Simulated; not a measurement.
A surface is cut from this relaxed crystal of Ti3AlC:

```cif
data_structure
_symmetry_space_group_name_H-M 'Pm-3m'
_symmetry_Int_Tables_number 221
_cell_length_a 4.1789
_cell_length_b 4.1789
_cell_length_c 4.1789
_cell_angle_alpha 90.000
_cell_angle_beta 90.000
_cell_angle_gamma 90.000
_cell_volume 72.98
loop_
_atom_site_label
_atom_site_type_symbol
_atom_site_symmetry_multiplicity
_atom_site_Wyckoff_symbol
_atom_site_fract_x
_atom_site_fract_y
_atom_site_fract_z
_atom_site_occupancy
Ti1 Ti 3 c 0.50000 0.50000 0.00000 1
Al1 Al 1 a 0.00000 0.00000 0.00000 1
C1 C 1 b 0.50000 0.50000 0.50000 1
```

Miller indices refer to the conventional cell of Pm-3m (No. 221), a = 4.179 Å, b = 4.179 Å, c = 4.179 Å, α = 90.00°, β = 90.00°, γ = 90.00°.

The (111) slab of 9 planes, 9.7 Å thick with 15 Å of vacuum as cut; outer planes Ti3Al (top) and Ti3Al (bottom).

All numbers below come from DFT PBE, scalar-relativistic, plane waves, PAW. Cutoff 420 eV; k points 6×6×1 on the computed 24-atom cell (Γ-centred); Gaussian smearing, width 0.10 eV; no spin polarisation. The cell repeats along c with a dipole correction in the vacuum.

The slab isn't stoichiometric (Ti15Al5C4), so its surface energy depends on the chemical potentials and isn't given.

With the atoms at the bulk's places:

For the slab as cut, the work function is 4.21 eV.

(1) What changes when all atoms relax within this surface cell and its symmetry?

## Answers

(1) The energy falls by 0.029 J/m² a face, and the largest move is 0.09 Å.

```
Work function : 4.32 eV
```

```
plane (bottom to top) atoms spacing to next, bulk (Å) relaxed (Å) change (%) rumpling (Å)
                    1  Ti3Al                      1.206        1.171        -3.0         0.156
                    2      C                      1.206        1.204        -0.2         0.000
                    3  Ti3Al                      1.206        1.221        +1.2         0.019
                    4      C                      1.206        1.204        -0.2         0.000
                    5  Ti3Al                      1.206        1.204        -0.2         0.000
                    6      C                      1.206        1.221        +1.2         0.000
                    7  Ti3Al                      1.206        1.204        -0.2         0.019
                    8      C                      1.206        1.171        -3.0         0.000
                    9  Ti3Al                                                             0.156
```

Run times: 7 of the runs behind this needed 1.9 s to 5.2 min of wall time each (median 11 s), on 1 to 4 threads of Intel Xeon Platinum 8259CL (Skylake/Cascade Lake) or Intel Xeon at 2.5 GHz (Skylake/Cascade Lake), where recorded. Among them: PBE cell relaxation (5 atoms), 11 s on 2 threads; PBE single point (2 runs, 5 to 24 atoms), 15 to 88 s each on 2 threads; PBE relaxation (24 atoms), 5.2 min on 2 threads. Launch command of the longest: `dft run input.yaml --threads 2 --pin off --max-ram 5120MiB --backend cpu --events-out ev --progress --plain --runs-dir out`. Each time covers all that its run computed. Some hosts were shared with other jobs. The program was a development build.
